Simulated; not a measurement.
The system is TiNbC2.

```
CELL_PARAMETERS angstrom
1.56522 0.90368 5.09669
-1.56522 0.90368 5.09669
0.00000 -1.80736 5.09669
ATOMIC_POSITIONS crystal
Nb 0.00000 0.00000 0.00000
Ti 0.50000 0.50000 0.50000
C 0.24757 0.24757 0.24757
C 0.75243 0.75243 0.75243
```

The cell comes from a database or a generator and needn't be the stable form of this composition.

Base run:

- Program: an electronic-structure code
- Functional: PBEsol
- Potentials or basis: all-electron LAPW, scalar-relativistic
- Cutoff: 281 eV
- Density cutoff: 1124 eV
- Basis error allowed: 0.002 eV/atom
- k mesh: 10 × 10 × 10
- Occupations: fermi-dirac, width 0.05 eV
- Spin: no spin polarisation

Its results: pressure -9.1 GPa; largest force 0.208 eV/Å.

Task: The run is repeated on the same cell with these changes: potentials or basis from all-electron LAPW, scalar-relativistic to all-electron LAPW, non-relativistic. What comes out?

Result: Pressure -7.3 GPa; largest force 0.089 eV/Å.

Caveats: relativity is left out, which matters for the heavier elements (some runs).

Not every run made on this cell is shown here.

Of two timed runs behind this (PBEsol band structure; inputs of 4 atoms), the shorter took 26 s of wall time and the longer 27 s, on 2 threads of Arm Neoverse V2. The hosts were shared, and the program was a development build.
